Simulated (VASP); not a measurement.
Wanted: the native input for a VASP 6.6.1 run.

| Item | Value |
| --- | --- |
| Task | electric field gradients |
| Functional | LDA |
| Potentials or basis | VASP PAW LDA potentials, release 64 (Li_sv, H, Pd) |
| Cutoff | 520 eV |
| k mesh | 15 × 15 × 11 |
| Occupations | fermi-dirac, width 0.03 eV |
| Spin | no spin polarisation |
| Dipole correction | no |
| Further INCAR settings | ALGO = Fast; EDIFF = 1e-08; NBANDS = 14 |

The structure of LiHPd lies in POSCAR:

```
LiHPd
1.0
    2.7794667000      0.0000000000      0.0000000000
    0.0000000000      2.7794667000      0.0000000000
    0.0000000000      0.0000000000      3.9043154300
Li H Pd
1 1 1
Direct
    0.5000000000      0.5000000000      0.5000000000
    0.5000000000      0.5000000000      0.0000000000
    0.0000000000      0.0000000000      0.0000000000
```

The cell comes from a database or a generator and needn't be the stable form of this composition.

These files were run (other wordings do the same):

INCAR

```
ALGO = Fast ; EDIFF = 1E-8
ENCUT = 520 ; ISIF = 2
ISMEAR = -1 ; LASPH = T
LCHARG = F ; LEFG = T
LREAL = F ; LWAVE = F
NBANDS = 14 ; NELM = 100
PREC = Accurate ; SIGMA = 0.03
```

KPOINTS

```
k-points
0
Gamma
  15 15 11
```

Potentials or basis: VASP PAW LDA potentials, release 64 (Li_sv, H, Pd).

Launch:

```console
$ cat potpaw_LDA.64/Li_sv/POTCAR potpaw_LDA.64/H/POTCAR potpaw_LDA.64/Pd/POTCAR > POTCAR
$ mpirun -np 1 vasp_std > vasp.out
```

Results of the run:

```json
{
 "Band gap on the k mesh": "none (metal or under the smearing width)"
}
```

Run time: 73 s on 1 thread of Intel(R) Xeon(R) Platinum 8488C (Sapphire Rapids) (shared host), peak memory 0.21 GiB.
